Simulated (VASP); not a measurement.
# SrTe (Fm-3m) in VASP: notebook

The runs below take SrTe through electric field gradients, with PBE.

All numbers are computed with VASP 6.6.1; they aren't measurements. Logs are shortened: lines on timing, memory, paths and dates and some standing lists are left out, and cuts for length are marked.

### Step 1. The undisturbed crystal

Symmetry: Fm-3m, No. 225, cubic system. Conventional cell: a = 6.712 Å, b = 6.712 Å, c = 6.712 Å, α = 90.00°, β = 90.00°, γ = 90.00°. Around Sr (site symmetry m-3m) lie 6 Te at 3.36 Å. Around Te (site symmetry m-3m) lie 6 Sr at 3.36 Å.

The cell comes from a database or a generator and needn't be the stable form of this composition.

### Step 2. Electric field gradients, PBE (atom 2 (Te) moved by [0.046188, 0.046188, 0.046188] A, PAW files)

Contents of INCAR:

```
SYSTEM = SrTe
  ALGO = Fast
  EDIFF = 1E-8
  ENCUT = 520
  GGA = PE
  ISIF = 2
  ISMEAR = -1
  LASPH = .True.
  LCHARG = .False.
  LEFG = .True.
  LREAL = .False.
  LWAVE = .False.
  NBANDS = 15
  NELM = 60
  PREC = Accurate
  SIGMA = 0.01
```

Contents of KPOINTS:

```
k-points
0
Gamma
  7 7 7
  0 0 0
```

Contents of POSCAR:

```
SrTe
1.0
    0.0000000000      3.3558353104      3.3558353104
    3.3558353104      0.0000000000      3.3558353104
    3.3558353104      3.3558353104      0.0000000000
Sr Te
1 1
Direct
    0.0000000000      0.0000000000      0.0000000000
    0.5068817441      0.5068817441      0.5068817441
```

Potentials or basis: VASP PAW PBE potentials, release 64 (Sr_sv, Te).

The run is started by

```
cat potpaw_PBE.64/Sr_sv/POTCAR potpaw_PBE.64/Te/POTCAR > POTCAR
mpirun -np 1 vasp_std > vasp.out
```

OUTCAR:

```text
SYSTEM = SrTe
   EDIFF = 1E-8
   ENCUT = 520
   GGA = PE
   ISIF = 2
   ISMEAR = -1
   LASPH = .True.
   LREAL = .False.
   NELM = 60
   PREC = Accurate

 ion  position               nearest neighbor table
   1  0.000  0.000  0.000-   2 3.31   2 3.31   2 3.31   2 3.40   2 3.40   2 3.40
   2  0.507  0.507  0.507-   1 3.31   1 3.31   1 3.31   1 3.40   1 3.40   1 3.40

  LATTYP: Found a face centered cubic cell.
 ALAT       =     6.7116706208

  Lattice vectors:

 A1 = (   0.0000000000,   3.3558353104,   3.3558353104)
 A2 = (   3.3558353104,   0.0000000000,   3.3558353104)
 A3 = (   3.3558353104,   3.3558353104,   0.0000000000)

Analysis of symmetry for initial positions (statically):
=====================================================================
 Subroutine PRICEL returns:
 Original cell was already a primitive cell.

 Routine SETGRP: Setting up the symmetry group for a
 face centered cubic supercell.

 Subroutine GETGRP returns: Found  6 space group operations
 (whereof  6 operations were pure point group operations)
 out of a pool of 48 trial point group operations.

The static configuration has the point symmetry C_3v.

Analysis of symmetry for dynamics (positions and initial velocities):
=====================================================================
 Subroutine PRICEL returns:
 Original cell was already a primitive cell.

 Routine SETGRP: Setting up the symmetry group for a
 face centered cubic supercell.

 Subroutine GETGRP returns: Found  6 space group operations
 (whereof  6 operations were pure point group operations)
 out of a pool of 48 trial point group operations.

The dynamic configuration has the point symmetry C_3v.

 Subroutine INISYM returns: Found  6 space group operations
 (whereof  6 operations are pure point group operations),
 and found     1 'primitive' translations

----------------------------------------------------------------------------------------

                                     Primitive cell

  volume of cell :      75.5844

  direct lattice vectors                    reciprocal lattice vectors
     0.000000000  3.355835310  3.355835310    -0.148994201  0.148994201  0.148994201
     3.355835310  0.000000000  3.355835310     0.148994201 -0.148994201  0.148994201
     3.355835310  3.355835310  0.000000000     0.148994201  0.148994201 -0.148994201

[... 137 lines left out ...]
 Fermi energy:         3.0177495637

 k-point     1 :       0.0000    0.0000    0.0000
  band No.  band energies     occupation
      1     -32.0476      2.00000
      2     -14.0346      2.00000
      3     -14.0339      2.00000
      4     -14.0339      2.00000
      5      -7.2193      2.00000
      6       2.6808      2.00000
      7       2.6808      2.00000
      8       2.6821      2.00000
      9       5.4419      0.00000
     10       5.9840      0.00000
     11       5.9840      0.00000
     12       6.0013      0.00000
     13       6.6165      0.00000
     14       6.6165      0.00000
[... 401 lines left out ...]
      2     -14.1069      2.00000
      3     -14.0619      2.00000
      4     -14.0568      2.00000
      5      -6.7762      2.00000
      6       0.6360      2.00000
      7       1.6958      2.00000
      8       1.9410      2.00000
      9       5.0631      0.00000
     10       7.2346      0.00000
     11       7.5952      0.00000
     12       8.4068      0.00000
     13       8.4960      0.00000
     14       8.7189      0.00000
     15      10.7646      0.00000

 [... further k-points ...]

------------------------ aborting loop because EDIFF is reached ----------------------------------------

  FORCE on cell =-STRESS in cart. coord.  units (eV):
  Direction    XX          YY          ZZ          XY          YZ          ZX
  --------------------------------------------------------------------------------------
  -------------------------------------------------------------------------------------
  Total        0.1196949      0.1196949      0.1196949     -0.0084496     -0.0084496     -0.0084496
  in kB        2.5371975      2.5371975      2.5371975     -0.1791073     -0.1791073     -0.1791073
  external PRESSURE =       2.5371975 kB  Pullay stress =       0.0000000 kB

 VOLUME and BASIS-vectors are now :
 -----------------------------------------------------------------------------
  energy-cutoff  :      520.00
  volume of cell :       75.58
      direct lattice vectors                 reciprocal lattice vectors
     0.000000000  3.355835310  3.355835310    -0.148994201  0.148994201  0.148994201
     3.355835310  0.000000000  3.355835310     0.148994201 -0.148994201  0.148994201
     3.355835310  3.355835310  0.000000000     0.148994201  0.148994201 -0.148994201

 POSITION                                       TOTAL-FORCE (eV/Angst)
 -----------------------------------------------------------------------------------
      0.00000      0.00000      0.00000         0.110803      0.110803      0.110803
      3.40202      3.40202      3.40202        -0.110803     -0.110803     -0.110803
 -----------------------------------------------------------------------------------
    total drift:                               -0.000113     -0.000113     -0.000113

  FREE ENERGIE OF THE ION-ELECTRON SYSTEM (eV)
  ---------------------------------------------------
  free  energy   TOTEN  =        -8.2607291368 eV

  energy  without entropy=       -8.2607291368  energy(sigma->0) =       -8.26072914

 Electric field gradients (V/A^2)
---------------------------------------------------------------------
 ion       V_xx      V_yy      V_zz      V_xy      V_xz      V_yz
---------------------------------------------------------------------
   1       0.000     0.000    -0.000     0.368     0.368     0.368
   2       0.000     0.000    -0.000     0.373     0.373     0.373
---------------------------------------------------------------------

 Electric field gradients after diagonalization (V/A^2)
 (convention: |V_zz| > |V_xx| > |V_yy|)
----------------------------------------------------------------------
 ion       V_xx      V_yy      V_zz     asymmetry (V_yy - V_xx)/ V_zz
----------------------------------------------------------------------
   1      -0.368    -0.368     0.736       0.000
   2      -0.373    -0.373     0.747       0.000
----------------------------------------------------------------------

           NMR quadrupolar parameters

 Cq : quadrupolar parameter    Cq=e*Q*V_zz/h
 eta: asymmetry parameters     (V_yy - V_xx)/ V_zz
 Q  : nuclear electric quadrupole moment in mb (millibarn)
----------------------------------------------------------------------
 ion       Cq(MHz)       eta       Q (mb)
----------------------------------------------------------------------
   1       0.002       0.000       1.000
   2       0.002       0.000       1.000
----------------------------------------------------------------------
```

stdout:

```text
POSCAR found type information on POSCAR SrTe
 POSCAR found :  2 types and       2 ions
 scaLAPACK will be used
[... 17 lines left out ...]
 num prob  num prob  num prob  num prob  num prob  num prob  num prob  num prob  num prob  num prob  num prob  num prob RMM:  20    -0.826072913684E+01   -0.58253E-09   -0.39195E-08  1410   0.933E-04
ion   1

ion   2
```

It took 46 s on 1 thread of Intel Xeon Platinum 8488C (Sapphire Rapids), shared host; peak memory 0.23 GiB.

What came out:

- Free energy: -8.2607 eV
- Pressure: 0.3 GPa
- Largest force: 0.192 eV/Å
- Band gap on the k mesh: 1.82 eV, indirect (least direct gap 2.53 eV)

Forces in eV/Å, atoms in the order of the input:
```
Sr   0.111  0.111  0.111
Te  -0.111 -0.111 -0.111
```

Levels at points of the mesh, in eV from the valence-band top:
```
           k point  band 5  band 6  band 7  band 8  band 9  band 10  band 11  band 12
(0.00, 0.00, 0.00)   -9.90    0.00    0.00    0.00    2.76     3.30     3.30     3.32
```

Electric field gradients, principal values (V/Å²):
```csv
atom,Vxx,Vyy,Vzz
1 Sr,-0.368,-0.368,0.736
2 Te,-0.373,-0.373,0.747
```

Caveat: spin-orbit coupling is left out, which moves the levels of the heavy elements; an odd mesh through Γ misses points on the zone boundary, where band edges often lie.

(Part 1 of 2 ends here.)
